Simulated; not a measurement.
All numbers below come from an electronic-structure code, DFT PBE, scalar-relativistic, plane waves, PAW.

Settings: cutoff 420 eV, Γ-centred mesh 8×8×8 on the computed 4-atom cell, Gaussian smearing of 0.10 eV; no spin polarisation.

Structure with the computed forces (eV/Å) in the last three columns:

```xyz
4
Lattice="0.0000 3.7953 3.7953 3.7953 0.0000 3.7953 3.7953 3.7953 0.0000" Properties=species:S:1:pos:R:3:forces:R:3 pbc="T T T" pressure_GPa=0.88
Na    1.8976    1.8976    1.8976    0.0070   -0.0260    0.0000
Na    5.7159    5.6059    5.6929   -0.0420    0.1580    0.0030
Na    3.7953    3.7953    3.7953    0.0120   -0.0450    0.0020
Bi    0.0000    0.0000    0.0000    0.0230   -0.0870   -0.0050
```

Stress tensor (GPa, compression positive):

```
 0.88 -0.01  0.06
-0.01  0.87 -0.02
 0.06 -0.02  0.88
```

Spin–orbit coupling is left out, which can shift energies with elements as heavy as these.

The PBE single point behind this (4 atoms in its input) needed 91 s on one thread (processor not recorded). Command: `dft run input.yaml --threads 1 --pin off --max-ram 1331MiB --backend cpu --events-out ev --progress --plain --runs-dir out`. The program was a development build.
